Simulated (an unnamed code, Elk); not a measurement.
# InSb by two all-electron programs

```yaml
crystal:
  lattice:
    - [0.00000, 3.23910, 3.23910]
    - [3.23910, 0.00000, 3.23910]
    - [3.23910, 3.23910, 0.00000]
  atoms:
    - { symbol: In, position: [0.00000, 0.00000, 0.00000] }
    - { symbol: Sb, position: [0.75000, 0.75000, 0.75000] }
```

Atom numbers follow the list: In1, Sb2.

The conventional cell has a = 6.478 Å, b = 6.478 Å, c = 6.478 Å, α = 90.00°, β = 90.00°, γ = 90.00°. Around In (atom 1) lie 4 Sb at 2.81 Å. Sb (atom 2) is surrounded by 4 In at 2.81 Å.

The cell is COD entry 9008853, as deposited and not checked against the literature; nothing was relaxed.

No spin–orbit coupling, which matters for the heavy atoms here.

Methods: DFT, PBE, all-electron LAPW, scalar-relativistic (unnamed code); DFT, PBE, all-electron APW+lo, Dirac cores, scalar-relativistic bands (Elk 11.2.3 with local patches).

For LAPW: a Γ-centred 10×10×10 k mesh, Fermi–Dirac smearing of 0.03 eV, basis error target 0.25 meV/atom, no spin polarisation. Elk uses a Γ-centred 9×9×9 k mesh, Fermi–Dirac smearing of 0.0272 eV, R·Kmax = 8 on the mean sphere radius, lmax = 10.

Levels are in eV from the Fermi level of each run, named by the unnamed code's filling and matched by band index.

Question: Give the gap or its absence and band levels at some symmetry points as each program finds them.

Answer: Gap: none at this level of theory (metallic, semimetallic, or a small gap that the functional closes).
```csv
quantity,unnamed code,Elk,difference
"third level below zero at X (-0.500, -0.500, 0.000)",-5.928,-5.929,-0.001
"highest filled level at X (-0.500, -0.500, 0.000)",-2.283,-2.280,+0.003
"lowest empty level at X (-0.500, -0.500, 0.000)",1.314,1.323,+0.009
"third level below zero at K (-0.375, 0.000, 0.375)",-5.793,-5.795,-0.002
"highest filled level at K (-0.375, 0.000, 0.375)",-1.939,-1.935,+0.004
"lowest empty level at K (-0.375, 0.000, 0.375)",1.601,1.609,+0.008
"third empty level at K (-0.375, 0.000, 0.375)",6.262,6.271,+0.009
"third level below zero at Γ (0.000, 0.000, 0.000)",-0.025,-0.020,+0.005
"lowest empty level at Γ (0.000, 0.000, 0.000)",2.948,2.946,-0.002
```

Question: How closely do the listed levels (all under 8 eV) agree, and where least?

Answer: On average within 5 meV; the largest difference is 9 meV, for the third empty level at K (-0.375, 0.000, 0.375). Mesh, smearing or basis can differ between the runs, so the differences give a measure of numerical error and don't rank the programs.

Wall-clock times with 2 atoms in the input: unnamed code, 39 s on one thread of Intel Xeon Platinum 8488C (Sapphire Rapids). The times give a sense of scale. Some hosts were shared, so the times are rough. The unnamed code was a development build.
